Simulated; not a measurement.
Structure: a 4-atom cell of ZnSe started from a crystallographic database, at its r2SCAN minimum. Space group P6_3mc (No. 186), hexagonal; conventional cell a = 4.000 Å, c = 6.569 Å, 22.75 Å³ an atom. Zn has 4 Se at 2.45–2.46 Å; Se has 4 Zn at 2.45–2.46 Å.

```cif
data_structure
_symmetry_space_group_name_H-M 'P 1'
_symmetry_Int_Tables_number 1
_cell_length_a 3.9998
_cell_length_b 3.9998
_cell_length_c 6.5695
_cell_angle_alpha 90.000
_cell_angle_beta 90.000
_cell_angle_gamma 120.000
_cell_volume 91.02
loop_
_atom_site_label
_atom_site_type_symbol
_atom_site_fract_x
_atom_site_fract_y
_atom_site_fract_z
_atom_site_occupancy
Zn1 Zn 0.33333 0.66667 0.00547 1
Zn2 Zn 0.66667 0.33333 0.50547 1
Se1 Se 0.33333 0.66667 0.37953 1
Se2 Se 0.66667 0.33333 0.87953 1
```

The questions ask for values computed with a plane-wave code on this geometry. Spin-unpolarised throughout; all numbers are computed.

(1) What gap does PBE give, and where are the band edges?

(2) How does the gap change from PBE to LDA (12×12×4)?

(3) What does PBE0 give for the gap (6×6×4 mesh)?

(4) Order these levels by the gap that they give, smallest first.
A. DDH-PBE0
B. LDA
C. r2SCAN
D. PBE
E. PBE0
F. HSE06

(5) Roughly how does the cost of the DDH-PBE0 run (6×6×4) compare with r2SCAN's (12×12×4)?

(6) What are ε∞ and the Born charges with PBE?

(7) Relaxed again with PBEsol, is the cell stable at the zone centre, and where do its optical modes lie?

Results:

(1) The PBE gap is direct at Γ: 1.33 eV.

(2) With LDA the gap is 1.07 eV and direct, at Γ. The gap differs by -0.26 eV from PBE's.

(3) With PBE0 the gap is 3.08 eV and direct, at Γ. The gap differs by +1.75 eV from PBE's.

(4) B (1.07 eV), D (1.33 eV), C (1.92 eV), A (2.30 eV), F (2.46 eV), E (3.08 eV).

(5) About 12 times as much (18 core-minutes against 90 core-seconds, on 2 threads of Arm Neoverse N1, with other jobs on the host).

(6) The electronic dielectric tensor ε∞ is 7.05 along x and y, 7.20 along z. Born charges, averaged over directions: Zn +2.02, Se -2.02 e.

(7) The zone-centre optical frequencies run from 51 to 214 cm⁻¹, none imaginary (the rest of the zone wasn't tested). With the long-range field the highest mode reaches 247 cm⁻¹. By the program's warning the force constants, and with them frequencies and ε⁰, aren't converged on this mesh.

The runs are scalar-relativistic, without spin-orbit coupling.

The meshes of the hybrids are coarse, so their gaps aren't converged to the digits shown.
